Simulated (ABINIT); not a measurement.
Runs of ABINIT 10.8.3 (patched build) on NbB2. It takes space group P6/mmm (No. 191, hexagonal). The conventional cell has a = 3.086 Å, b = 3.086 Å, c = 3.306 Å, α = 90.00°, β = 90.00°, γ = 120.00°. Nb (site symmetry 6/mmm) is surrounded by 12 B at 2.43 Å. B (site symmetry -6m2) has 3 B at 1.78 Å as nearest neighbours. 

```tsv
task	level	potentials or basis	spin	cell	k mesh	cutoff (eV)	fine-grid cutoff	cell freedom (optcell)	cutoff smearing ecutsm (Ha)	optimiser (ionmov)	force stop (Ha/bohr)	mesh quality	gap on the mesh (eV)	pressure (GPa)
single point	r2SCAN	JTH PAW PBE v2.0	off	as given	6 × 6 × 5	490	979.61 eV	-	-	-	-	coarse	none	(a)
relaxation of cell and atoms	PBE	JTH PAW PBE v2.0	off	relaxed	10 × 10 × 8	408	816.342 eV	2	0.5	2	0.0005	not flagged	none	-
relaxation of cell and atoms	WC	JTH PAW PBE v2.0	off	relaxed to 10 GPa	10 × 10 × 8	408	816.342 eV	2	0.5	2	5e-05	not flagged	none	-
single point	LDA	JTH PAW LDA v2.0	off	as given	13 × 13 × 10	408	816.342 eV	-	-	-	-	not flagged	none	-
band structure	BP86	JTH PAW PBE v2.0	off	as given	10 × 10 × 8	408	816.342 eV	-	-	-	-	not flagged	none	-
band structure	BP86	JTH PAW PBE v2.0	SOC, no magnetisation	as given	10 × 10 × 8	408	816.342 eV	-	-	-	-	not flagged	none	-
single point	PBE	JTH PAW PBE v2.0	off	as given	13 × 13 × 10	408	816.342 eV	-	-	-	-	not flagged	none	-
band structure	rPW86PBE	JTH PAW PBE v2.0	off	as given	10 × 10 × 8	408	816.342 eV	-	-	-	-	not flagged	none	-
relaxation of cell and atoms	LDA	JTH PAW LDA v2.0	off	relaxed	10 × 10 × 8	408	816.342 eV	1	0.5	2	0.0005	not flagged	none	-
band structure	PBE	PseudoDojo NC SR PBE v0.4.1 standard	off	as given	10 × 10 × 8	1116	-	-	-	-	-	not flagged	none	6.4
relaxation of cell and atoms	revPBE+D3(BJ)	JTH PAW PBE v2.0	off	relaxed	10 × 10 × 8	408	816.342 eV	2	0.5	2	0.0002	not flagged	none	-
```

Alike in all rows: smearing fermi-dirac 0.05 eV.

Task: Fill in the values left out.

Result: (a) 4.7.

Caveats: some runs use coarse meshes; the atomic spheres overlap (some runs); the PAW data sets were made with another functional, which shifts forces and pressure a little (some runs); pairwise dispersion overbinds metals, which lowers pressure and volume (some runs).

A k mesh can miss the band edges, and rows without SOC leave out spin-orbit coupling on Nb.

A gap of «none» marks a metal or a gap under the smearing width.

Run times: 11 timed runs behind this (inputs of 3 atoms) took 22 s to 1.7 min of wall time each (median 35 s), on one thread of Arm Neoverse V2. Of these: LDA single point, 22 s; PBE single point, 26 s; rPW86PBE band structure, 30 s; PBE cell relaxation, 44 s; revPBE+D3(BJ) cell relaxation, 78 s; BP86 band structure with spin-orbit coupling, 1.7 min. Launch command: `abinit run.abi > log 2>&1`. This isn't a like-for-like benchmark. The hosts were shared, so the times are rough.
